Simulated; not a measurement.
## How much does the functional matter for the cell of LaMg?

The starting cell, a database entry at a slightly rescaled volume:

```
Mg La
1.0
     3.97986    0.00000    0.00000
     0.00000    3.97986    0.00000
     0.00000    0.00000    3.97986
Mg La
1 1
Direct
  0.00000 0.00000 0.00000
  0.50000 0.50000 0.50000
```

Atoms and cell were relaxed at zero pressure with plane-wave PAW DFT (one set of PAW datasets, made under PBE, for all functionals; 420 eV, r2SCAN 500 eV; 8×8×8 Γ-centred mesh, fermi-dirac occupations of width 0.020 eV; no spin polarisation, no spin-orbit coupling, no dispersion correction), keeping the symmetry (Pm-3m, No. 221).

Q: How do the functionals compare?

A: The relaxed conventional cells:

```csv
functional,a (Å),volume (Å³/atom),formation energy (eV/atom)
LDA,3.859,28.74,-0.073
PBEsol,3.908,29.85,-0.086
PBE,3.967,31.23,-0.110
r2SCAN,3.980,31.52,-0.117
```

LDA gives the smallest volume and r2SCAN the largest, 9.7 % more. PBEsol lies 3.9 % and r2SCAN 9.7 % over LDA. The formation energies span 0.04 eV an atom, lowest under r2SCAN.

Caveats: each relaxation keeps the start's symmetry, so a distorted cell may lie lower; computed cells are at 0 K with fixed nuclei; formation energies are at zero smearing against the elements' usual phases under the same functional, gases as free molecules, uncorrected.

Timing: 5 timed runs behind this (inputs of 2 atoms) took 1.6 to 3.9 s of wall time each (median 1.9 s), on 2 threads of AMD EPYC 9R45 (Zen 5). Launch command: `dft run input.yaml --threads 2 --pin off --max-ram 5632MiB --backend cpu --events-out ev --progress --plain --runs-dir out`. The hosts were shared with other jobs. The program was a development build.
